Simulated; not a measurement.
LiTiO2: equation of state with PBE

LiTiO2:

```xyz
4
Lattice="1.4587 0.8422 5.2261 -1.4587 0.8422 5.2261 0.0000 -1.6844 5.2261" Properties=species:S:1:pos:R:3 pbc="T T T"
Ti    0.0000    0.0000    0.0197
O     0.0000    0.0000    6.4508
O     0.0000    0.0000    9.2917
Li    0.0000    0.0000   12.9813
```

The cell comes from a database or a generator and needn't be the stable form of this composition.

```
Program             : unnamed code
Task                : equation of state
Functional          : PBE
Potentials or basis : built-in PAW
Cutoff              : 420 eV
Density cutoff      : 1680 eV
k mesh              : 11 × 11 × 11
Occupations         : fermi-dirac, width 0.05 eV
Spin                : no spin polarisation
```

```
Equilibrium volume                        : 9.52 Å³/atom
Bulk modulus at fixed shape and positions : 176 GPa
Pressure derivative of the bulk modulus   : 4.3
```

Energy against volume, from the lowest point:
```tsv
volume (Å³/atom)	energy (meV/atom)
9.053	13.22
9.245	4.12
9.438	0.00
9.630	0.35
9.823	4.73
10.016	12.70
10.208	23.92
```

All runs of the series together: 39 s on 2 threads of Intel(R) Xeon(R) Processor @ 2.70GHz (shared host).

Caveat: the cell was scaled at fixed shape and fractional positions, which overstates the stiffness of a crystal with free parameters, most of all of layers and chains.
